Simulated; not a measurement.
## GaAs with Si replacing As — gradients around a point defect

Defect: Si replacing As, cell charge -1, 54 atoms; a supercell of GaAs (zinc blende type, F-43m) built from an entry of the Crystallography Open Database (COD), with the ions relaxed around the defect (PBE).

Space group F-43m (No. 216); a = 16.9611 Å.

```csv
site,Wyckoff,site symmetry,x,y,z
Ga1,16e,.3m,0.4197,0.0803,0.4197
Ga3,24g,2.mm,0.7500,0.0825,0.7500
Ga5,48h,..m,0.7491,0.9165,0.5835
Ga14,4d,-43m,0.7500,0.7500,0.7500
Ga18,16e,.3m,0.0834,0.5834,0.9166
Si,4a,-43m,0.5000,0.0000,0.5000
As29,48h,..m,0.6663,0.0010,0.6663
As32,16e,.3m,0.8334,0.8334,0.6666
As36,16e,.3m,0.1669,0.6669,0.8331
As42,24f,2.mm,0.0000,0.6670,0.0000
```

One atom of each set is listed; the run and its k-mesh use a cell of 54 atoms with edges of 11.99, 11.99, 11.99 Å.

All values are calculated (DFT, PBE, plane waves and PAW (field gradients read without the response of the frozen cores, which leaves them typically 4 to 6 % off), scalar-relativistic, 420 eV cutoff, Γ-centred 3×3×3 k-points, Fermi–Dirac smearing 0.01 eV, cell charge -1), not measured.

V_zz is the principal component of the electric field gradient with the largest magnitude, η = (V_xx − V_yy)/V_zz and C_Q = eQV_zz/h.

Moments used: Q(69Ga) = 171.0 mb; Q(75As) = 311.0 mb. A dash for C_Q marks nuclei without such a moment.

**Question.** List the sites by distance from the defect with their parameters.

**Answer.** The run is not spin-polarised.

| site | atoms alike | distance (Å) | to the next image (Å) | V_zz (10²¹ V/m²) | η | C_Q (MHz) |
| --- | --- | --- | --- | --- | --- | --- |
| Si | 1 | 0.00 | 11.99 | 0.00 | – | – |
| Ga1 | 4 | 2.36 | 10.16 | -6.93 | 0.00 | -28.7 |
| As29 | 12 | 3.99 | 8.01 | -2.00 | 0.19 | -15.0 |
| Ga5 | 12 | 4.68 | 8.37 | 0.51 | 0.86 | 2.10 |
| As42 | 6 | 5.65 | 8.94 | -0.28 | 0.97 | -2.11 |
| Ga3 | 6 | 6.16 | 6.16 | 0.71 | 0.94 | 2.94 |
| As32 | 4 | 6.92 | 6.92 | 0.22 | 0.00 | 1.67 |
| As36 | 4 | 6.92 | 6.92 | 0.33 | 0.00 | 2.46 |
| Ga18 | 4 | 7.34 | 7.34 | -0.11 | 0.00 | -0.457 |
| Ga14 | 1 | 7.34 | 7.34 | 0.00 | – | 0 |

In the pure host every site is cubic and has no gradient, so all of these come from the defect and its images.

The impurity has 4 Ga at 2.36 Å.

The defect repeats with the cell of 54 atoms, so it feels its images. Ga3, As32, As36, Ga18 and Ga14 lie about as near to a second image as to the first, so V_zz and η there (zeros too) aren't those beside a lone defect. The relaxation keeps the site symmetry -43m of the start, so the impurity can't leave its site; a start off the site could end lower. A uniform background compensates the cell's charge. With a gap of 0.5 eV on this mesh, small gradients can still move by 0.1 × 10²¹ V/m² or more as the k-mesh gets denser. Where η is near 1 the sign of V_zz means little.

Cost: the run behind this (54 atoms in its input) needed 79 s of wall time on 4 threads of AMD EPYC 9R45 (Zen 5), with a peak memory of 5.5 GiB. Launch command: `dft run input.yaml --threads 4 --pin off --max-ram 8192MiB --backend cpu --events-out ev --progress --plain --runs-dir out`. The machine was shared, so the time is rough. The program was a development build.
